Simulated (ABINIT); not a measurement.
# In2Pt (Damiaoite) (Fm-3m) in ABINIT: equation of state

How stiff is In2Pt (Damiaoite) in PBE, and what volume does it want? The cell is scaled to several volumes.

Everything below comes from runs of ABINIT 10.8.3 (patched build). Logs are shortened: lines on timing, memory, paths and dates and some standing lists are left out, and cuts for length are marked. The log counts tension as positive stress, the text compression.

### Step 1. The structure

The structure is cubic, space group Fm-3m (No. 225). The conventional cell has a = 6.364 Å, b = 6.364 Å, c = 6.364 Å, α = 90.00°, β = 90.00°, γ = 90.00°. Pt (site symmetry m-3m) is surrounded by 8 In at 2.76 Å. In (site symmetry -43m) is surrounded by 4 Pt at 2.76 Å.

### Step 2. Equation of state, PBE

The input, run.abi:

```
# Datasets: one volume each
ndtset 7
getwfk -1
scalecart1 3*0.9795861087
scalecart2 3*0.9864848297
scalecart3 3*0.9932883884
scalecart4 3*1.0000000000
scalecart5 3*1.0066227096
scalecart6 3*1.0131594038
scalecart7 3*1.0196128224

# Pseudopotentials
pp_dirpath "./"
pseudos "Pt.GGA_PBE-JTH.xml, In.GGA_PBE-JTH.xml"

# Structure
acell 3*1.0 Angstrom
rprim
     0.0000000000     3.1820000000     3.1820000000
     3.1820000000     0.0000000000     3.1820000000
     3.1820000000     3.1820000000     0.0000000000
ntypat 2
znucl 78 49
natom 3
typat 1 2 2
xred
     0.0000000000     0.0000000000     0.0000000000
     0.7500000000     0.7500000000     0.7500000000
     0.2500000000     0.2500000000     0.2500000000

# Plane-wave basis
ecut 22.0
pawecutdg 44.0

# k points
kptopt 1
ngkpt 7 7 7
nshiftk 1
shiftk 0.0 0.0 0.0

# Exchange and correlation
ixc 11

# Bands and occupations
nband 22
occopt 3
tsmear 0.00183747

# SCF cycle
nstep 100
tolvrs 1.0e-9

# Output
iomode 3
prtwf 1
prtden 0
prteig 0
prtebands 0
```

Potentials or basis: JTH PAW PBE v2.0.

Launch:

```bash
abinit run.abi > log 2>&1
```

run.abo:

```text
.Version 10.8.3 of ABINIT
 DATASET    1 : space group Fm -3 m (#225); Bravais cF (face-center cubic)
================================================================================
 Values of the parameters that define the memory need for DATASET  1.
     intxc =       0    ionmov =       0      iscf =      17    lmnmax =      18
     lnmax =       6     mgfft =      36  mpssoang =       3    mqgrid =    3001
     natom =       3  nloc_mem =       2    nspden =       1   nspinor =       1
    nsppol =       1      nsym =      48    n1xccc =       1    ntypat =       2
    occopt =       3   xclevel =       2
       mpw =        2026          nfft =       46656          nkpt =          20
 PAW method is used; the additional fine FFT grid is defined by:
   mgfftf=        50    nfftf =    125000
================================================================================
================================================================================
[... 71 lines left out ...]
 DATASET    7 : space group Fm -3 m (#225); Bravais cF (face-center cubic)
================================================================================
 Values of the parameters that define the memory need for DATASET  7.
     intxc =       0    ionmov =       0      iscf =      17    lmnmax =      18
     lnmax =       6     mgfft =      40  mpssoang =       3    mqgrid =    3001
     natom =       3  nloc_mem =       2    nspden =       1   nspinor =       1
    nsppol =       1      nsym =      48    n1xccc =       1    ntypat =       2
    occopt =       3   xclevel =       2
       mpw =        2285          nfft =       64000          nkpt =          20
 PAW method is used; the additional fine FFT grid is defined by:
   mgfftf=        54    nfftf =    157464
================================================================================
================================================================================

--------------------------------------------------------------------------------
------------- Echo of variables that govern the present computation ------------
--------------------------------------------------------------------------------
 -outvars: echo values of preprocessed input variables --------
            acell      1.8897261259E+00  1.8897261259E+00  1.8897261259E+00 Bohr
              amu      1.95080000E+02  1.14820000E+02
             ecut      2.20000000E+01 Hartree
           getwfk          -1
              ixc          11
           jdtset        1    2    3    4    5    6    7
         kptrlatt        7    0    0      0    7    0      0    0    7
          kptrlen1     5.83115651E+01
          kptrlen2     5.87222235E+01
          kptrlen3     5.91272171E+01
          kptrlen4     5.95267375E+01
          kptrlen5     5.99209658E+01
          kptrlen6     6.03100738E+01
          kptrlen7     6.06942248E+01
            natom           3
            nband          22
           ndtset           7
            ngfft1         36      36      36
            ngfft2         36      36      36
            ngfft3         36      36      36
            ngfft4         36      36      36
            ngfft5         40      40      40
            ngfft6         40      40      40
            ngfft7         40      40      40
          ngfftdg1         50      50      50
          ngfftdg2         54      54      54
          ngfftdg3         54      54      54
          ngfftdg4         54      54      54
          ngfftdg5         54      54      54
          ngfftdg6         54      54      54
          ngfftdg7         54      54      54
             nkpt          20
            nstep         100
             nsym          48
           ntypat           2
           occopt           3
        pawecutdg      4.40000000E+01 Hartree
         pawxcdev           0
           prtden           0
        prtebands           0
           prteig           0
            rprim1     0.0000000000E+00  3.1170429979E+00  3.1170429979E+00
                       3.1170429979E+00  0.0000000000E+00  3.1170429979E+00
                       3.1170429979E+00  3.1170429979E+00  0.0000000000E+00
            rprim2     0.0000000000E+00  3.1389947281E+00  3.1389947281E+00
[... 24 lines left out ...]
                       1.5585214989E+00  1.5585214989E+00  1.5585214989E+00
           xangst2     0.0000000000E+00  0.0000000000E+00  0.0000000000E+00
                       4.7084920922E+00  4.7084920922E+00  4.7084920922E+00
                       1.5694973641E+00  1.5694973641E+00  1.5694973641E+00
           xangst3     0.0000000000E+00  0.0000000000E+00  0.0000000000E+00
                       4.7409654778E+00  4.7409654778E+00  4.7409654778E+00
                       1.5803218259E+00  1.5803218259E+00  1.5803218259E+00
           xangst4     0.0000000000E+00  0.0000000000E+00  0.0000000000E+00
                       4.7730000000E+00  4.7730000000E+00  4.7730000000E+00
                       1.5910000000E+00  1.5910000000E+00  1.5910000000E+00
           xangst5     0.0000000000E+00  0.0000000000E+00  0.0000000000E+00
                       4.8046101929E+00  4.8046101929E+00  4.8046101929E+00
                       1.6015367310E+00  1.6015367310E+00  1.6015367310E+00
           xangst6     0.0000000000E+00  0.0000000000E+00  0.0000000000E+00
                       4.8358098343E+00  4.8358098343E+00  4.8358098343E+00
[... 10 lines left out ...]
            xcart3     0.0000000000E+00  0.0000000000E+00  0.0000000000E+00
                       8.9591263255E+00  8.9591263255E+00  8.9591263255E+00
                       2.9863754418E+00  2.9863754418E+00  2.9863754418E+00
            xcart4     0.0000000000E+00  0.0000000000E+00  0.0000000000E+00
                       9.0196627990E+00  9.0196627990E+00  9.0196627990E+00
                       3.0065542663E+00  3.0065542663E+00  3.0065542663E+00
            xcart5     0.0000000000E+00  0.0000000000E+00  0.0000000000E+00
                       9.0793974064E+00  9.0793974064E+00  9.0793974064E+00
                       3.0264658021E+00  3.0264658021E+00  3.0264658021E+00
            xcart6     0.0000000000E+00  0.0000000000E+00  0.0000000000E+00
                       9.1383561839E+00  9.1383561839E+00  9.1383561839E+00
                       3.0461187280E+00  3.0461187280E+00  3.0461187280E+00
            xcart7     0.0000000000E+00  0.0000000000E+00  0.0000000000E+00
                       9.1965638435E+00  9.1965638435E+00  9.1965638435E+00
                       3.0655212812E+00  3.0655212812E+00  3.0655212812E+00
             xred      0.0000000000E+00  0.0000000000E+00  0.0000000000E+00
                       7.5000000000E-01  7.5000000000E-01  7.5000000000E-01
                       2.5000000000E-01  2.5000000000E-01  2.5000000000E-01
            znucl       78.00000   49.00000

================================================================================

 chkinp: Checking input parameters for consistency, jdtset=   1.

 chkinp: Checking input parameters for consistency, jdtset=   2.
[... 40 lines left out ...]
 getcut: wavevector=  0.0000  0.0000  0.0000  ngfft=  50  50  50
         ecut(hartree)=     44.000   => boxcut(ratio)=   2.01092

--- Pseudopotential description ------------------------------------------------
- pspini: atom type   1  psp file is ./Pt.GGA_PBE-JTH.xml
 Pseudopotential format is: paw10
 basis_size (lnmax)=  6 (lmn_size= 18), orbitals=   0   0   1   1   2   2
 Spheres core radius: rc_sph= 2.51621648
 Shapefunction is SIN type: shapef(r)=[sin(pi*r/rshp)/(pi*r/rshp)]**2
 Radius for shape functions =  2.25451594
 Compensation charge density is not taken into account in XC energy/potential

- pspini: atom type   2  psp file is ./In.GGA_PBE-JTH.xml
 Pseudopotential format is: paw10
 basis_size (lnmax)=  6 (lmn_size= 18), orbitals=   0   0   1   1   2   2
 Spheres core radius: rc_sph= 2.50644782
 Shapefunction is BESSEL type: shapef(r,l)=aa(1,l)*jl(q(1,l)*r)+aa(2,l)*jl(q(2,l)*r)
 Radius for shape functions =  1.40569481
 Compensation charge density is not taken into account in XC energy/potential

   2.99473901E+03                                ecore*ucvol(ha*bohr**3)
--------------------------------------------------------------------------------

[... 779 lines left out ...]
 getcut: wavevector=  0.0000  0.0000  0.0000  ngfft=  40  40  40
         ecut(hartree)=     22.000   => boxcut(ratio)=   2.21311

 getcut : COMMENT -
  Note that boxcut > 2.2 ; recall that boxcut=Gcut(box)/Gcut(sphere) = 2
  is sufficient for exact treatment of convolution.
  Such a large boxcut is a waste : you could raise ecut
  e.g. ecut=   26.938178 Hartrees makes boxcut=2

 Fine grid specifications (used for densities):

 getcut: wavevector=  0.0000  0.0000  0.0000  ngfft=  54  54  54
         ecut(hartree)=     44.000   => boxcut(ratio)=   2.11335
--------------------------------------------------------------------------------
[... 550 lines left out ...]
-Cartesian components of stress tensor (GPa)         [Pressure= -7.0545E-01 GPa]
- sigma(1 1)=  7.05445332E-01  sigma(3 2)=  0.00000000E+00
- sigma(2 2)=  7.05445332E-01  sigma(3 1)=  0.00000000E+00
- sigma(3 3)=  7.05445332E-01  sigma(2 1)=  0.00000000E+00

== END DATASET(S) ==============================================================
================================================================================

 -outvars: echo values of variables after computation  --------
            acell      1.8897261259E+00  1.8897261259E+00  1.8897261259E+00 Bohr
           etotal1    -1.4314199949E+02
           etotal2    -1.4314570809E+02
           etotal3    -1.4314851053E+02
           etotal4    -1.4315050482E+02
           etotal5    -1.4315178603E+02
           etotal6    -1.4315242897E+02
           etotal7    -1.4315250487E+02
            fcart1     1.9046984716E-30  1.9046984716E-30 -1.9046984716E-30
                       3.3332223253E-29 -1.2380540066E-29 -1.0475841594E-29
                      -3.5236921725E-29  1.0475841594E-29  1.2380540066E-29
            fcart2    -0.0000000000E+00 -0.0000000000E+00 -0.0000000000E+00
                      -1.4185338496E-30  1.4185338496E-30 -2.1278007744E-30
                       1.4185338496E-30 -1.4185338496E-30  2.1278007744E-30
            fcart3    -2.8176351186E-30  4.6709948811E-46 -3.5032461608E-46
                      -1.1270540475E-29  5.6352702373E-30  2.8176351186E-30
                       1.4088175593E-29 -5.6352702373E-30 -2.8176351186E-30
            fcart4     1.2361032087E-29 -1.6325891436E-30 -6.7635835947E-30
[... 52 lines left out ...]
           xangst3     0.0000000000E+00  0.0000000000E+00  0.0000000000E+00
                       4.7409654778E+00  4.7409654778E+00  4.7409654778E+00
                       1.5803218259E+00  1.5803218259E+00  1.5803218259E+00
           xangst4     0.0000000000E+00  0.0000000000E+00  0.0000000000E+00
                       4.7730000000E+00  4.7730000000E+00  4.7730000000E+00
                       1.5910000000E+00  1.5910000000E+00  1.5910000000E+00
           xangst5     0.0000000000E+00  0.0000000000E+00  0.0000000000E+00
                       4.8046101929E+00  4.8046101929E+00  4.8046101929E+00
                       1.6015367310E+00  1.6015367310E+00  1.6015367310E+00
           xangst6     0.0000000000E+00  0.0000000000E+00  0.0000000000E+00
                       4.8358098343E+00  4.8358098343E+00  4.8358098343E+00
                       1.6119366114E+00  1.6119366114E+00  1.6119366114E+00
           xangst7     0.0000000000E+00  0.0000000000E+00  0.0000000000E+00
                       4.8666120013E+00  4.8666120013E+00  4.8666120013E+00
                       1.6222040004E+00  1.6222040004E+00  1.6222040004E+00
             xred      0.0000000000E+00  0.0000000000E+00  0.0000000000E+00
                       7.5000000000E-01  7.5000000000E-01  7.5000000000E-01
                       2.5000000000E-01  2.5000000000E-01  2.5000000000E-01
 Calculation completed.
```

Run time: 4.8 min. Hardware: 1 thread of Arm Neoverse V2, shared host; peak memory 0.19 GiB.

Results:

```
Equilibrium volume                      : 22.61 Å³/atom
Bulk modulus                            : 93 GPa
Pressure derivative of the bulk modulus : 5.2
```

Energy against volume, from the lowest point:
```tsv
volume (Å³/atom)	energy (meV/atom)
20.190	95.29
20.620	61.65
21.049	36.23
21.479	18.14
21.908	6.52
22.338	0.69
22.767	0.00
```

Caveat: pressures at fixed basis lie under the slope of the energies. Zero-point motion and thermal expansion aren't in these numbers.
